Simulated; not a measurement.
# ThS across functionals

```xyz
2
Lattice="0.0000 2.8410 2.8410 2.8410 0.0000 2.8410 2.8410 2.8410 0.0000" Properties=species:S:1:pos:R:3 pbc="T T T"
Th    0.0000    0.0000    0.0000
S     2.8410    2.8410    2.8410
```

Atom numbers follow the list: Th1, S2.

The cell is COD entry 9008744, as deposited and not checked against the literature; nothing was relaxed.

No spin–orbit coupling, which matters for the heavy atoms here.

One fixed cell is solved with several functionals by LAPW (all electrons), scalar-relativistically. A positive pressure means that the functional wants a larger cell.

Numerical set-up: a Γ-centred 7×7×7 k mesh, Fermi–Dirac smearing of 0.03 eV, basis error target 1 meV/atom, no spin polarisation.

```
setting  P (GPa)  lowest level at Γ above −25 eV, from the valence-band top or, without a gap, the Fermi level (eV)
    PBE     2.11                                                                                             -17.68
    LDA    -3.80                                                                                             -17.67
 PBEsol    -2.01                                                                                             -17.64
 r²SCAN     2.64                                                                                             -18.57
```

Timing: 4 timed runs behind this (inputs of 2 atoms) took 6 to 12 s of wall time each, on one thread (processor not recorded). The program was a development build.
